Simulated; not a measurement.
Relaxed bulk AlCl$_{3}$:

```cif
data_structure
_symmetry_space_group_name_H-M 'C2/m'
_symmetry_Int_Tables_number 12
_cell_length_a 5.9338
_cell_length_b 10.2756
_cell_length_c 6.5400
_cell_angle_alpha 90.000
_cell_angle_beta 106.981
_cell_angle_gamma 90.000
_cell_volume 381.39
loop_
_atom_site_label
_atom_site_type_symbol
_atom_site_symmetry_multiplicity
_atom_site_Wyckoff_symbol
_atom_site_fract_x
_atom_site_fract_y
_atom_site_fract_z
_atom_site_occupancy
Al1 Al 4 g 0.50000 0.66663 0.00000 1
Cl1 Cl 8 j 0.25207 0.17962 0.78774 1
Cl2 Cl 4 i 0.20889 0.00000 0.21260 1
```

Miller indices refer to the conventional cell of C2/m (No. 12), a = 5.934 Å, b = 10.276 Å, c = 6.540 Å, α = 90.00°, β = 106.98°, γ = 90.00°. The bulk's gap is 5.30 eV.

The (110) slab of 18 planes, 14.2 Å thick with 15 Å of vacuum as cut; outer planes Cl (top) and Cl (bottom).

These are results of an electronic-structure code, DFT PBEsol, scalar-relativistic, plane waves, PAW, not measurements. Cutoff 420 eV; k points 5×4×1 on the computed 24-atom cell (Γ-centred); Gaussian smearing, width 0.05 eV; no spin polarisation. A dipole correction removes the field between periodic images along c.

With the atoms at the bulk's places:

```json
{"Surface energy (mean of both faces)": "0.47 J/m²", "Gap of the slab on the mesh": "3.42 eV", "Bulk valence band top under the vacuum level": "8.36 eV", "Bulk conduction band bottom under the vacuum level": "3.06 eV"}
```

Question: What changes when all atoms relax within this surface cell and its symmetry?

Answer: The energy falls by 0.301 J/m² a face, and the largest move is 1.49 Å.

* Surface energy (mean of both faces): 0.17 J/m²
* Gap of the slab on the mesh: 4.71 eV
* Bulk valence band top under the vacuum level: 8.73 eV
* Bulk conduction band bottom under the vacuum level: 3.43 eV

```tsv
plane (bottom to top)	atoms	spacing to next, bulk (Å)	relaxed (Å)	change (%)	rumpling (Å)
1	Cl	1.212	1.888	+55.8	0.000
2	AlCl	0.573	0.579	+1.1	0.239
3	Cl	0.720	0.534	-25.8	0.000
4	Cl	0.573	0.659	+15.0	0.000
5	AlCl	1.212	1.248	+3.0	0.181
6	Cl	0.679	0.671	-1.1	0.000
7	Cl	1.212	1.217	+0.5	0.000
8	AlCl	0.573	0.575	+0.5	0.215
9	Cl	0.720	0.715	-0.6	0.000
10	Cl	0.573	0.575	+0.4	0.000
11	AlCl	1.212	1.217	+0.5	0.215
12	Cl	0.679	0.671	-1.1	0.000
13	Cl	1.212	1.248	+3.0	0.000
14	AlCl	0.573	0.659	+15.0	0.181
15	Cl	0.720	0.534	-25.8	0.000
16	Cl	0.573	0.579	+1.1	0.000
17	AlCl	1.212	1.888	+55.8	0.239
18	Cl				0.000
```

The gap is read on a mesh, which can miss the band edges, so it can be too wide.

Wall-clock times, where recorded: PBEsol single point (2 runs, 8 to 24 atoms), 21 to 42 s each; PBEsol cell relaxation (8 atoms), 40 s; PBEsol relaxation (24 atoms), 12 min. They ran on 2 threads of Arm Neoverse V2 or Intel Xeon 6975P-C (Granite Rapids). Launch command: `dft run input.yaml --threads 2 --pin off --max-ram 5120MiB --backend cpu --events-out ev --progress --plain --runs-dir out`. This isn't a like-for-like benchmark. The hosts were shared with other jobs. The program was a development build.
